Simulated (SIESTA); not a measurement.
The system is CuO.

```
Cu O
1.0
     4.16094    0.00000    0.00000
     0.00000    4.16094    0.00000
     0.00000    0.00000    3.88764
Cu O
3 3
Cartesian
  2.0805 0.0000 1.9438
  0.0000 2.0805 1.9438
  0.0000 0.0000 0.0000
  0.0000 0.0000 1.9438
  2.0805 0.0000 0.0000
  0.0000 2.0805 0.0000
```

Measurements of this composition are mostly on another form, of space group No. 15.

```yaml
Program: SIESTA 5.4.2
Task: single point
Functional: PBE
Potentials_or_basis: PseudoDojo 0.4 standard (PBE files)
Basis: DZP (energy shift 0.003 Ry; two zetas on semicore shells)
Grid_cutoff: 800 Ry
Energy_shift: 0.003 Ry
k_mesh: 7 × 7 × 7
Occupations: fermi-dirac, width 0.05 eV
Spin: no spin polarisation
```

On this cell: pressure 3.7 GPa; largest force under 0.003 eV/Å; band gap on the k mesh none (metal or under the smearing width).

The same run follows on a disturbed copy (atoms moved at random, drawn with an rms of 0.05 Å):

```
Cu O
1.0
     4.16094    0.00000    0.00000
     0.00000    4.16094    0.00000
     0.00000    0.00000    3.88764
Cu O
3 3
Direct
  0.50463 0.00547 0.48906
  0.99872 0.49951 0.49366
  0.01083 0.99558 0.00008
  0.00346 0.99483 0.50227
  0.50448 0.99361 0.99928
  0.00002 0.49581 0.00912
```

Problem. What changes?

Solution. The energy (extrapolated to zero smearing) moves by +6.9 meV/atom; pressure 4.1 GPa; largest force 0.850 eV/Å; band gap on the k mesh none (metal or under the smearing width).

Forces in eV/Å, atoms in the order of the input:
```
Cu   0.020 -0.025  0.593
Cu  -0.017 -0.151  0.836
Cu  -0.189  0.012 -0.003
O    0.027  0.125 -0.124
O    0.124  0.046 -0.489
O    0.031 -0.003 -0.810
```

Stress tensor (GPa, compression positive):
```
3.01 0.02 0.01
0.02 3.01 0.11
0.01 0.11 6.14
```

Caveats: short orbitals over semicore shells can move pressures by several GPa; the basis of atomic orbitals isn't converged, which shifts pressures, moduli and gaps; an odd number of electrons without spin polarisation forces a metal; a magnetic or distorted state may lie lower; the run has no spin polarisation; semilocal functionals often make such compounds metallic where correlation or magnetic order opens a gap, which also shifts bond lengths.

Of two timed runs behind this (PBE single point; inputs of 6 atoms), the shorter took 72 s of wall time and the longer 75 s, on one thread of Intel Xeon 6975P-C (Granite Rapids). Launch command of the longer: `siesta < CuO.fdf > CuO.out 2>&1`. The hosts were shared with other jobs, which can slow a run.
